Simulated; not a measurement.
Input and command of a calculation (plane waves; scalar-relativistic PAW potentials unless the input names others):

```yaml
crystal:
  lattice:
    - [0.0, 3.1905092942, 3.1905092942]
    - [3.1905092942, 0.0, 3.1905092942]
    - [3.1905092942, 3.1905092942, 0.0]
  atoms:
    - { symbol: Mn, position: [0.0, 0.0, 0.0], spin: 5.03 }
    - { symbol: Te, position: [0.25, 0.25, 0.25] }
basis:
  ecutwfc: 500
kpoints:
  mp_grid: { grid: [8, 8, 8] }
hamiltonian:
  xc: r2scan
scf:
  occupations: { method: gaussian, width: 0.02 }
  mixing: { preconditioner: kerker }
output:
  forces: true
  eigenvalues: true
  stress: true
magnetization:
  spin_polarized: true
```

```bash
dft run input.yaml --threads 2 --pin off --max-ram 5120MiB --backend cpu --events-out ev --progress --plain --runs-dir out
```

Abridged log:
```
Warning: where an SCF of this run starts from atoms to list the orders of its open shells, Mn (site 0, from 0) starts with 5.00 μB on its 3d shell, in the place of the 5.03 μB that the deck gives it: its open shells can hold no more by Hund's first rule. To start from spheres of the given moment, type scf.initial_density.shell_occupations: []
Basis set: ecut = 500 eV, 1639 PW (Γ), exchange–correlation on 144×144×144 points (64 copies of the dense FFT grid, shifted against one another)
Bands: 23, of which v1, the nominal top of the filled ones, is band 16 counted from 1 (15 counted from 0)
Symmetry: 24 space group operations
k-points: 29 of 512 (time reversal used)
SCF iter   1: F=—  HF=-10899.549031 eV  |F-HF|=—  |Δ(HF+E_count)|=         —  Δρ=1.55e-2 (↑1.55e-2 ↓1.43e-2) dr2=4.99e-1  dr2_τ=2.45e-3  dr2_m=6.97e-3  M=5.000 μB ∫|m|=5.000 μB  β_m=1.00  ethr=1.53e-3  ⟨swp⟩=2.1  Hψ=8658  notcnv=0
Mixer restart at iter 1: flushing history
SCF iter   2: F=—  HF=-10899.705105 eV  |F-HF|=—  |Δ(HF+E_count)|=   1.56e-1  Δρ=1.11e-2 (↑8.37e-3 ↓1.11e-2) dr2=2.77e-1  dr2_τ=3.38e-3  dr2_m=2.51e-3  M=5.000 μB ∫|m|=5.000 μB  β_m=1.00  ethr=1.53e-3  ⟨swp⟩=2.5  Hψ=2143  notcnv=0  κ⁻¹=1.0e0(r=1)
SCF iter   3: F=—  HF=-10899.872980 eV  |F-HF|=—  |Δ(HF+E_count)|=         —  Δρ=5.24e-3 (↑5.24e-3 ↓4.31e-3) dr2=9.37e-2  dr2_τ=2.73e-4  dr2_m=3.34e-4  M=5.000 μB ∫|m|=5.000 μB  β_m=1.00  ethr=8.95e-4  ⟨swp⟩=2.4  Hψ=2211  notcnv=0  defer=29
Mixer restart at iter 3: flushing history
SCF iter   4: F=—  HF=-10899.883357 eV  |F-HF|=—  |Δ(HF+E_count)|=   1.04e-2  Δρ=3.98e-3 (↑3.98e-3 ↓3.93e-3) dr2=6.80e-2  dr2_τ=2.31e-4  dr2_m=1.25e-5  M=5.000 μB ∫|m|=5.000 μB  β_m=1.00  ethr=3.02e-4  ⟨swp⟩=2.0  Hψ=1656  notcnv=0  defer=29  κ⁻¹=1.0e0(r=1)
SCF iter   5: F=—  HF=-10899.894183 eV  |F-HF|=—  |Δ(HF+E_count)|=   1.08e-2  Δρ=1.28e-3 (↑1.16e-3 ↓1.28e-3) dr2=7.70e-3  dr2_τ=1.25e-5  dr2_m=1.72e-4  M=5.000 μB ∫|m|=5.000 μB  β_m=1.00  ethr=2.19e-4  ⟨swp⟩=2.7  Hψ=2211  notcnv=0  defer=29  κ⁻¹=1.4e-2(r=2)
SCF iter   6: F=—  HF=-10899.893215 eV  |F-HF|=—  |Δ(HF+E_count)|=   9.68e-4  Δρ=1.11e-3 (↑1.11e-3 ↓1.05e-3) dr2=3.34e-3  dr2_τ=3.56e-5  dr2_m=3.08e-6  M=5.000 μB ∫|m|=5.000 μB  β_m=1.00  ethr=2.49e-5  ⟨swp⟩=2.1  Hψ=2020  notcnv=0  defer=30  κ⁻¹=3.2e-3(r=3)
SCF iter   7: F=—  HF=-10899.895886 eV  |F-HF|=—  |Δ(HF+E_count)|=   2.67e-3  Δρ=6.47e-4 (↑4.52e-4 ↓6.47e-4) dr2=8.89e-4  dr2_τ=1.32e-5  dr2_m=1.44e-5  M=5.000 μB ∫|m|=5.000 μB  β_m=1.00  ethr=1.08e-5  ⟨swp⟩=2.0  Hψ=1836  notcnv=0  defer=30  κ⁻¹=1.3e-3(r=4)
SCF iter   8: F=—  HF=-10899.896289 eV  |F-HF|=—  |Δ(HF+E_count)|=   4.03e-4  Δρ=2.45e-4 (↑2.45e-4 ↓2.08e-4) dr2=9.86e-5  dr2_τ=1.02e-6  dr2_m=1.11e-6  M=5.000 μB ∫|m|=5.000 μB  β_m=1.00  ethr=2.87e-6  ⟨swp⟩=2.0  Hψ=2107  notcnv=0  defer=30  κ⁻¹=3.6e-4(r=5)
SCF iter   9: F=—  HF=-10899.896391 eV  |F-HF|=—  |Δ(HF+E_count)|=   1.02e-4  Δρ=1.69e-4 (↑1.62e-4 ↓1.69e-4) dr2=4.23e-5  dr2_τ=9.04e-7  dr2_m=5.78e-8  M=5.000 μB ∫|m|=5.000 μB  β_m=1.00  ethr=3.18e-7  ⟨swp⟩=2.1  Hψ=1744  notcnv=0  defer=30  κ⁻¹=9.7e-5(r=6)
SCF iter  10: F=—  HF=-10899.896477 eV  |F-HF|=—  |Δ(HF+E_count)|=   8.63e-5  Δρ=5.68e-5 (↑5.68e-5 ↓5.61e-5) dr2=6.15e-6  dr2_τ=6.18e-8  dr2_m=1.24e-7  M=5.000 μB ∫|m|=5.000 μB  β_m=1.00  ethr=1.37e-7  ⟨swp⟩=2.3  Hψ=2246  notcnv=0  defer=30  κ⁻¹=2.4e-5(r=7)
SCF iter  11: F=—  HF=-10899.896485 eV  |F-HF|=—  |Δ(HF+E_count)|=   7.50e-6  Δρ=2.79e-5 (↑2.79e-5 ↓2.79e-5) dr2=1.60e-6  dr2_τ=3.44e-8  dr2_m=2.93e-8  M=5.000 μB ∫|m|=5.000 μB  β_m=1.00  ethr=1.98e-8  ⟨swp⟩=2.0  Hψ=1685  notcnv=0  defer=30  κ⁻¹=4.1e-6(r=8)
SCF iter  12: F=—  HF=-10899.896486 eV  |F-HF|=—  |Δ(HF+E_count)|=   9.44e-7  Δρ=1.32e-5 (↑1.31e-5 ↓1.32e-5) dr2=3.84e-7  dr2_τ=5.03e-9  dr2_m=1.01e-8  M=5.000 μB ∫|m|=5.000 μB  β_m=1.00  ethr=5.15e-9  ⟨swp⟩=2.0  Hψ=1972  notcnv=0  defer=30  κ⁻¹=1.1e-6(r=8)
SCF iter  13: F=—  HF=-10899.896486 eV  |F-HF|=—  |Δ(HF+E_count)|=   4.30e-7  Δρ=8.29e-6 (↑8.29e-6 ↓6.94e-6) dr2=1.69e-7  dr2_τ=1.09e-9  dr2_m=1.40e-9  M=5.000 μB ∫|m|=5.000 μB  β_m=1.00  ethr=1.24e-9  ⟨swp⟩=2.0  Hψ=2204  notcnv=0  defer=30  κ⁻¹=5.7e-6(r=8)
SCF iter  14: F=—  HF=-10899.896486 eV  |F-HF|=—  |Δ(HF+E_count)|=   3.47e-8  Δρ=7.11e-6 (↑7.11e-6 ↓5.85e-6) dr2=1.12e-7  dr2_τ=8.39e-10  dr2_m=3.50e-9  M=5.000 μB ∫|m|=5.000 μB  β_m=1.00  ethr=5.46e-10  ⟨swp⟩=2.1  Hψ=1959  notcnv=0  defer=30  κ⁻¹=3.2e-6(r=8)
SCF iter  15: F=-10899.896486 eV  HF=-10899.896486 eV  |F-HF|=2.02e-8  |Δ(HF+E_count)|=   9.88e-9  Δρ=2.99e-6 (↑2.13e-6 ↓2.99e-6) dr2=2.29e-8  dr2_τ=6.01e-11  dr2_m=6.02e-10  M=5.000 μB ∫|m|=5.000 μB  ethr=3.23e-10  ⟨swp⟩=7.1  Hψ=5497  notcnv=0
SCF 1 converged in 15 iterations: F = -10899.896486 eV  dr2 = 2.29e-8
this state was not tested for a lower state beside it, because the mixer in use, unlike msr1, does not test its closes by its own steps (another_mixer; see scf.mixing.algorithm and scf.lower_state_search)
SCF converged after 15 iterations
Magnetization: 5.0000 μB (18.0000 up, 13.0000 down)
Absolute magnetization: 5.0000 μB (∫|ρ↑−ρ↓|, with the PAW one-centre terms)
Spin contamination: 0.0231 ħ² per cell (⟨S²⟩ above its minimum at these occupations)
Per-site moments (μB) at R_I (Å): [(4.51734783, 1.13976311), (0.03640180, 1.13976311)]
Free energy (F): -10899.896486 eV
Harris-Foulkes:  -10899.896486 eV  (|F-HF|=2.02e-8)
Internal energy: -10899.896486 eV  (E = F + TS)
E sigma→0 (E₀):  -10899.896486 eV
Fermi energy:    7.416678 eV
--- Forces (eV/Å), atoms counted from 1 ---
  atom   1  Mn     0.00000000     0.00000000     0.00000000
  atom   2  Te     0.00000000     0.00000000     0.00000000
--- Stress (GPa, compression-positive) ---
       -0.016646       0.000000       0.000000
        0.000000      -0.016646       0.000000
        0.000000       0.000000      -0.016646
  P = ⅓ Tr σ = -0.0166 GPa (-0.166 kbar)
```

Apart from outputs, empty bands and the relaxation, which only the reference makes, the input differs from a reference run on usual settings in scf.mixing.preconditioner: not typed → "kerker". The reference, at the same geometry, ended its own course with pressure -0.02 GPa, largest force 0.000 eV/Å, gap on the mesh 0.70 eV. This run converged in 15 SCF iterations with an energy at zero smearing within 0.01 meV/atom of the reference's, pressure -0.02 GPa, largest force 0.000 eV/Å, gap on the mesh 0.70 eV.

Moments start parallel, and another magnetic order may lie lower. No Hubbard U is used, which oxides and halides of open 3d shells often need for their gap.

The run took 8.1 s on 2 threads of Intel(R) Xeon(R) 6975P-C (Granite Rapids) (shared host), peak memory 0.67 GiB.